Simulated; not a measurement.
# TiO on a mismatched substrate

Theory: DFT r2SCAN+U, scalar-relativistic, plane waves, PAW. Run with 500 eV cutoff, 12×12×12 k-mesh, Gaussian smearing of 0.10 eV, no spin polarisation, U_eff Ti 4.0 eV on d shells.

Reference structure (relaxed):

```yaml
crystal:
  lattice:
    - [5.02730, 0.00000, 0.00000]
    - [-2.51365, 4.35377, 0.00000]
    - [0.00000, 0.00000, 2.90406]
  atoms:
    - { symbol: Ti, position: [0.66667, 0.33333, 0.50000] }
    - { symbol: Ti, position: [0.33333, 0.66667, 0.50000] }
    - { symbol: Ti, position: [0.00000, 0.00000, 0.00000] }
    - { symbol: O, position: [0.60886, 0.60886, 0.00000] }
    - { symbol: O, position: [0.39114, 0.00000, 0.00000] }
    - { symbol: O, position: [0.00000, 0.39114, 0.00000] }
```

The a-b plane is strained alike in both directions, as on a substrate, while c and the atoms relax within the symmetry that the strain leaves. Stress is positive in compression; energies are free energies at the smearing used, per atom. In a metal the modulus and the response of c depend on the k mesh and the smearing, and in simple metals such as Al they can be off by tens of per cent.

```tsv
strain (%)	c (Å)	σ in plane (GPa)	ΔE (meV/atom)
-2.0	2.9429	8.81	11.38
-1.0	2.9228	4.29	2.78
+0.0	2.9041	0.00	0.00
+1.0	2.8847	-3.87	2.61
```

Task: Get the biaxial modulus twice, from the stresses and from the energies of the innermost pair.

Result: From stress: M = −Δσ/Δε = (4.29 − (-3.87)) / 0.020 = 408 GPa. Two in-plane directions each store σε/2, so the energy density is Mε²: M = (mean ΔE)/(V ε²) = 2.69 meV / (10.594 Å³ × 0.010²) × 0.16022 GPa Å³/meV = 407 GPa. The two agree.

Task: How does c respond, and up to what thickness can a film with 1 % or 2 % misfit stay coherent on a thick substrate?

Result: c answers with ε_c = −0.65 ε. In an isotropic solid that ratio is 2ν/(1 − ν), so ν = r/(2 + r) = 0.25. A film of thickness h stores Mε²h per area, 40.8 mJ/m² per nm at 1 %. The Matthews–Blakeslee balance for pure edge misfit dislocations, h = b/(8πf(1 + ν)) × (ln(h/b) + 1), with b taken as the in-plane vector a = 5.03 Å, solved by iteration, gives 5.4 nm at f = 1 % and 1.8 nm at 2 %. This is an isotropic estimate in which the moduli cancel; the real Burgers vector, glide system, anisotropy and slow kinetics can shift it by a factor of a few, mostly upward.

This form isn't the usual stable structure of the compound.

Wall times with 6 atoms in the input, where recorded: r2SCAN+U single point, 66 s on one thread of Arm Neoverse V2; r2SCAN+U cell relaxation (3 runs), 5.7 to 6.4 min each on one thread of Arm Neoverse V1. Launch command: `dft run input.yaml --threads 1 --pin off --max-ram 2560MiB --backend cpu --events-out ev --progress --plain --runs-dir out`. This isn't a like-for-like benchmark. The hosts were shared, so the times are rough. The program was a development build.
